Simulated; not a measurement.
**HfV₂: do energies and stresses tell the same story?**

Theory: DFT PBE, scalar-relativistic, plane waves, PAW.

Settings: cutoff 420 eV, Γ-centred mesh 8×8×8 on the computed 6-atom cell, Gaussian smearing of 0.10 eV; no spin polarisation.

Relaxed cell: Fd-3m, a = 7.318 Å, b = 7.318 Å, c = 7.318 Å, α = 90.00°, β = 90.00°, γ = 90.00°, 6 atoms in the primitive cell. Whether it is the stable form of this composition wasn't checked.

Energies at zero smearing and pressures from the stress tensor, at volumes with shape and atoms relaxed:
```json
{"V (Å³/atom)": "14.372", "E − E(first) (meV/atom)": "0.00", "P (GPa)": "23.43"}
{"V (Å³/atom)": "14.862", "E − E(first) (meV/atom)": "-60.04", "P (GPa)": "16.21"}
{"V (Å³/atom)": "15.352", "E − E(first) (meV/atom)": "-99.38", "P (GPa)": "9.98"}
{"V (Å³/atom)": "15.841", "E − E(first) (meV/atom)": "-120.92", "P (GPa)": "4.62"}
{"V (Å³/atom)": "16.331", "E − E(first) (meV/atom)": "-127.22", "P (GPa)": "0.00"}
{"V (Å³/atom)": "16.821", "E − E(first) (meV/atom)": "-120.42", "P (GPa)": "-3.99"}
{"V (Å³/atom)": "17.311", "E − E(first) (meV/atom)": "-102.31", "P (GPa)": "-7.46"}
{"V (Å³/atom)": "17.965", "E − E(first) (meV/atom)": "-63.04", "P (GPa)": "-11.40"}
```

Problem. Check P = −dE/dV between neighbouring volumes, and get the bulk modulus from the pressures alone.

Solution. With 1 eV/Å³ = 160.2 GPa:
```
middle V (Å³/atom)  −ΔE/ΔV (GPa) mean P (GPa)
            14.617        19.632        19.822
            15.107        12.867        13.098
            15.596         7.044         7.304
            16.086         2.059         2.314
            16.576        -2.224        -1.993
            17.066        -5.923        -5.726
            17.638        -9.631        -9.431
```

The two differ by 0.26 GPa at most. The mean of two end pressures misses the average over a step by about ΔV² P″/12, up to 0.09 GPa here; with that taken off 0.20 GPa remains. The stress is the derivative of the free energy, not of the energy at zero smearing, and with free energies 0.00 GPa remains. Around V = 16.331 Å³/atom, the two neighbours give B = −V ΔP/ΔV = 16.331 × 8.61 / 0.980 = 143.6 GPa, against B0 = 143.8 GPa from the Birch–Murnaghan fit of the energies.

Spin-orbit coupling is left out, which matters for the bands of heavy elements. Spin polarisation was left out, and a magnetic state may lie lower.

A ferromagnetic start lost its moments in a first run, so spin was left out; other magnetic orders weren't tried.

Cost: 9 runs of about 3.3 core-minutes in all, on Intel Xeon Platinum 8559C (Emerald Rapids) (shared hosts).